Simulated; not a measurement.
NaCl:

```
Cl Na
1.0
     0.00000    2.79406    2.79406
     2.79406    0.00000    2.79406
     2.79406    2.79406    0.00000
Cl Na
1 1
Direct
  0.50000 0.50000 0.50000
  0.00000 0.00000 0.00000
```

The cell is a database's computed one.

Base run:

```yaml
Program: an electronic-structure code
Functional: r2SCAN
Potentials_or_basis: all-electron LAPW, scalar-relativistic
Cutoff: 169 eV (chosen from the basis error)
Basis_error_allowed: 0.001 eV/atom
k_mesh: 8 × 8 × 8
Occupations: fermi-dirac, width 0.05 eV
Spin: no spin polarisation
```

Its results: band gap on the k mesh 6.01 eV, direct; pressure 0.3 GPa.

After a change of settings the same cell gave: band gap on the k mesh 5.49 eV, direct; pressure 3.3 GPa. Which change was it?
A. functional from r2SCAN to PBE; occupations from fermi-dirac, width 0.05 eV to gaussian, width 0.05 eV
B. functional from r2SCAN to revPBE
C. functional from r2SCAN to PBEsol
D. functional from r2SCAN to PBEsol; occupations from fermi-dirac, width 0.05 eV to gaussian, width 0.02 eV

B.

r2SCAN gives the wider gap, since meta-GGAs in the generalised Kohn-Sham scheme recover part of the derivative discontinuity.

Wall times with 2 atoms in the input: PBEsol single point, 2.8 s; PBE single point, 2.9 s; PBEsol band structure, 4 s; revPBE band structure, 5 s; r2SCAN band structure, 7.4 s. They ran on one thread of Arm Neoverse V1 or Arm Neoverse V2. The times give a sense of scale, and aren't a controlled comparison. The hosts were shared with other jobs. The program was a development build.
